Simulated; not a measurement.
AgAu:

```
Au Ag
1.0
     2.93517    0.00000    0.00000
    -1.46758    2.54193    0.00000
     0.00000    0.00000    4.69691
Au Ag
1 1
Cartesian
  1.4676 0.8473 0.0000
  0.0000 0.0000 2.3485
```

The cell comes from a database or a generator and needn't be the stable form of this composition.

- Program: an electronic-structure code
- Task: relaxation of cell and atoms
- Functional: PBEsol
- Potentials or basis: built-in PAW
- Cutoff: 420 eV (not typed: the program's choice for these potentials)
- k mesh: 10 × 10 × 6
- Occupations: fermi-dirac, width 0.05 eV
- Spin: no spin polarisation

At the start: volume 17.52 Å³/atom.

Task: How do energy, volume and symmetry change on relaxing?

Result: It ends after 6 steps and the volume is 16.85 Å³/atom (-3.8 %); space group P-6m2 (No. 187, to 0.05 Å).

The path:
| step | energy change (eV) | largest force (eV/Å) | volume (Å³) |
| --- | --- | --- | --- |
| 1 | 0.0000 | 0.0000 | 35.04 |
| 2 | -0.0239 | 0.0000 | 33.89 |
| 3 | -0.0250 | 0.0000 | 33.65 |
| 4 | -0.0250 | 0.0000 | 33.68 |
| 5 | -0.0250 | 0.0000 | 33.70 |
| 6 | -0.0246 | 0.0000 | 33.70 |

Final structure:
```xyz
2
Lattice="2.8775 0.0000 0.0000 -1.4388 2.4920 0.0000 0.0000 0.0000 4.6995" Properties=species:S:1:pos:R:3 pbc="T T T"
Au    1.4388    0.8307    0.0000
Ag    0.0000    0.0000    2.3497
```

Caveat: the plane-wave basis is chosen anew once the cell has moved, so the energies of steps on either side of that aren't comparable; the PAW data sets come from PBE, with cores solved anew for the run's functional, which leaves a small shift of forces and pressure.

Cost: the PBEsol cell relaxation behind this (2 atoms in its input) took 19 s (wall time) on 2 threads of Arm Neoverse V1, with a peak memory of 0.36 GiB. Command: `dft run input.yaml --threads 2 --pin off --max-ram 5632MiB --backend cpu --events-out ev --progress --plain --runs-dir out`. The host was shared with other jobs. The program was a development build.
